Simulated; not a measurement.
## Calculated with an electronic-structure code: Eu, settings compared

Run with:

```bash
dft run input.yaml --threads 1 --pin off --max-ram 2560MiB --backend cpu --events-out ev --progress --plain --runs-dir out
```

The input file (plane waves):

```yaml
crystal:
  lattice:
    - [-4.53995268, 4.53995268, 4.53995268]
    - [2.26997634, -2.26997634, 2.26997634]
    - [2.26997634, 2.26997634, -2.26997634]
  atoms:
    - { symbol: Eu, position: [0.0, 0.0, 0.0], spin: 7.1 }
    - { symbol: Eu, position: [0.5, 0.0, 0.0], spin: 7.1 }
kpoints:
  mp_grid: { grid: [3, 6, 6], shift: [0, 0, 0] }
magnetization:
  spin_polarized: true
scf:
  occupations: { method: fermi_dirac }
hamiltonian:
  pseudopotentials: { kind: paw }
  xc: pbe
basis:
  ecutwfc: 420
output:
  forces: true
  stress: true
  eigenvalues: true
```

Origin of the cell: a database entry, scaled a little.

The smearing width isn't typed, so it takes its default of 0.1 eV.

Output of this run (shortened):

```
Warning: where an SCF of this run starts from atoms to list the orders of its open shells, Eu (sites 0, 1, from 0) starts with 6.32 μB on its 4f shell and 0.68 μB on its 5d shell, in the plac […]
band count auto-derived: 30 (N_el = 34.0; filled up to band 17; 29 by the electrons, moments and atoms)
Pseudopotentials: kind: paw
Pseudopotential: Eu, paw, valence charge 17, recommended cutoff 420 eV (normal), Eu.paw
Functional definition: PBE
  exchange = pbe_x(kappa = kappa, mu = beta*pi^2/3)
  correlation = pbe_c(beta = beta)
Crystal: 2 atoms, lattice volume = 93.574 Å³
Basis set: ecut = 420 eV, 1861 PW (Γ), exchange–correlation on 108×54×54 points (8 copies of the dense FFT grid, shifted against one another)
Bands: 30, of which v1, the nominal top of the filled ones, is band 17 counted from 1 (16 counted from 0)
Symmetry: 16 space group operations
Space group: Im-3m (ITA 229), of the structure as read, at distance tolerance 4.5e-5 Å
[… 6 lines left out …]
Starting moments: Σ|m| = 14.2 μB on 2 of 2 sites
Functional: x = pbe(κ = 0.804, μ = 0.219515), c = pbe(β = 0.066725)
SCF iter   1: F=—  HF=-17530.918640 eV  Δρ=4.60e-2  dr2=6.91e-1  dr2_m=8.42e-1  M=14.405 μB ∫|m|=14.405 μB
SCF iter   2: F=—  HF=-17531.534960 eV  Δρ=2.85e-2  dr2=2.24e-1  dr2_m=3.50e-1  M=14.407 μB ∫|m|=14.407 μB
SCF iter   3: F=—  HF=-17532.344500 eV  Δρ=1.59e-2  dr2=1.32e-1  dr2_m=7.90e-2  M=14.536 μB ∫|m|=14.536 μB
SCF iter   4: F=—  HF=-17532.898829 eV  Δρ=5.24e-3  dr2=6.86e-2  dr2_m=3.68e-3  M=14.761 μB ∫|m|=14.761 μB  defer=1
SCF iter   5: F=—  HF=-17532.968517 eV  Δρ=9.75e-4  dr2=4.75e-3  dr2_m=9.61e-5  M=14.846 μB ∫|m|=14.846 μB  defer=15
[… 2 lines left out …]
SCF iter   8: F=—  HF=-17532.963596 eV  Δρ=3.15e-5  dr2=5.85e-7  dr2_m=6.41e-7  M=14.840 μB ∫|m|=14.840 μB  defer=34
SCF iter   9: F=—  HF=-17532.963604 eV  Δρ=2.31e-5  dr2=3.32e-7  dr2_m=2.36e-7  M=14.844 μB ∫|m|=14.844 μB  defer=34
SCF iter  10: F=—  HF=-17532.963606 eV  Δρ=1.09e-5  dr2=7.84e-8  dr2_m=4.93e-8  M=14.846 μB ∫|m|=14.846 μB  defer=34
SCF iter  11: F=—  HF=-17532.963607 eV  Δρ=3.79e-6  dr2=9.79e-9  dr2_m=5.84e-9  M=14.848 μB ∫|m|=14.848 μB  defer=34
SCF iter  12: F=-17532.963607 eV  HF=-17532.963607 eV  Δρ=3.25e-6  dr2=8.90e-9  dr2_m=2.39e-9  M=14.848 μB ∫|m|=14.848 μB
SCF 1 converged in 12 iterations: F = -17532.963607 eV  dr2 = 8.90e-9
SCF converged after 12 iterations
Magnetization: 14.8480 μB (24.4240 up, 9.5760 down)
Absolute magnetization: 14.8480 μB (∫|ρ↑−ρ↓|, with the PAW one-centre terms)
Spin contamination: 0.0085 ħ² per cell (⟨S²⟩ above its minimum at these occupations)
Per-site moments (μB) at R_I (Å): [(7.109237, 1.621832), (7.109237, 1.621832)]
Free energy (F): -17532.963607 eV
Harris-Foulkes:  -17532.963607 eV  (|F-HF|=9.32e-9)
Internal energy: -17532.819484 eV  (E = F + TS)
E sigma→0 (E₀):  -17532.891545 eV
Entropy (-TS):   -0.144123 eV (-72.062 meV/atom)
Fermi energy:    8.056035 eV
--- Per-component energies (eV) ---
  E_band       = -131.029422
  E_kinetic    = 697.696083
  E_local      = -4501.151543  (includes V_loc(G=0)·N_el)
  E_nonlocal   = 950.054435
  E_hartree    = 1785.309510
  E_xc         = -351.556016
  E_vxc        = -401.820297  (∫ρ·V_xc dr)
  E_paw        = -12777.308757  (= ΣΔE_a)
  E_vpaw       = -446.419347  (= ΣTr[D̂ρ^β])
  E_aug_tail   = -0.000000  (compensation charges beyond the density's cutoff)
  E_ewald      = -3335.863197
  E_smearing   = -0.144123  (= −TS)
  Σ components = -17532.963607   (vs F -17532.963607, Δ=0.00e0)
--- Forces (eV/Å), atoms counted from 1 ---
  atom   1  Eu     0.000000    -0.000000     0.000000
  atom   2  Eu     0.000000     0.000000     0.000000
  max |Σ_I F_I| component: 0.0 eV/Å
--- Stress (GPa, compression-positive) ---
       -1.198405       0.000000       0.000000
        0.000000      -1.198405       0.000000
        0.000000       0.000000      -1.198405
  P = ⅓ Tr σ = -1.1984 GPa (-11.984 kbar)
```

The same input was run again with these changes:

1. `scf.occupations.method` fermi_dirac → methfessel_paxton; `scf.occupations.width` default → 0.05; `basis.ecutwfc` 420 → "18.4 Ry"
2. `magnetization` { spin_polarized: true } → { spin_polarized: true } (starts: small); typed moments: Eu1 0.2, Eu2 0.2
3. `scf.lower_state_search` default → full; `scf.n_extra_bands` default → 1
4. `hamiltonian.xc` pbe → lda; `accuracy` default → medium

```json
{"run": "base", "end": "converged", "SCF iterations": "12", "P (GPa)": "-1.20", "max force component (eV/Å)": "0.000", "moment (μB)": "14.85", "ΔE(σ→0) (meV/atom)": "0"}
{"run": "1", "end": "converged", "SCF iterations": "11", "P (GPa)": "-0.46", "max force component (eV/Å)": "0.000", "moment (μB)": "15.02", "ΔE(σ→0) (meV/atom)": "1298.24"}
{"run": "2", "end": "converged", "SCF iterations": "12", "P (GPa)": "-1.20", "max force component (eV/Å)": "0.000", "moment (μB)": "14.85", "ΔE(σ→0) (meV/atom)": "0.00"}
{"run": "3", "end": "input refused", "SCF iterations": "0", "P (GPa)": "–", "max force component (eV/Å)": "–", "moment (μB)": "–", "ΔE(σ→0) (meV/atom)": "–"}
{"run": "4", "end": "converged", "SCF iterations": "10", "P (GPa)": "-3.38", "max force component (eV/Å)": "0.000", "moment (μB)": "14.70", "ΔE(σ→0) (meV/atom)": "–"}
```

Energies are compared only where functional, datasets, charge and starting cell are the same.

Not properties of the system: run 1 (too coarse or loose: `basis.ecutwfc` = "18.4 Ry").

Caveats of the base run: f shells without a U or exact exchange are poorly placed; no spin-orbit coupling, though heavy elements are present; one start, so the magnetic state may not be the lowest; the k mesh is coarse if the cell is a metal; typed moments were cut to what the open shells hold.

Run 1: the cutoff lies below the datasets' advice.

The base run took 14 s on 1 thread of Arm Neoverse V1, with other jobs on the host, peak memory 0.44 GiB, from the program's own first density.
